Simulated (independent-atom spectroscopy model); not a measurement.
**HfSiTe: electron backscattering and penetration**

Material: HfSiTe, density 8.469 g/cm³ (from a cell in the Crystallography Open Database). Simulated by single-scattering Monte Carlo in a thick homogeneous target (6000 tracks per energy, so values carry statistical noise): Dirac partial-wave elastic cross sections of free atoms and continuous slowing down by the Joy-Luo formula, without straggling or secondary electrons. Tracks are followed down to 3 % of the beam energy or 100 eV, whichever is larger.

Beam tilt 45° from the normal.

```
beam (keV)  backscatter coefficient  mean exit energy / beam energy  depth holding 99 % of tracks (nm)  median deposition depth (nm)  radius holding 90 % of exits (nm)
        10                     0.51                            0.77                                380                            97                                210
        15                     0.51                            0.78                                710                           190                                390
        25                     0.52                            0.79                               1600                           420                                860
```

Run: 1.5 s of CPU time on 1 thread of Intel(R) Xeon(R) Processor @ 2.60GHz (shared host), peak memory 0.87 GiB.
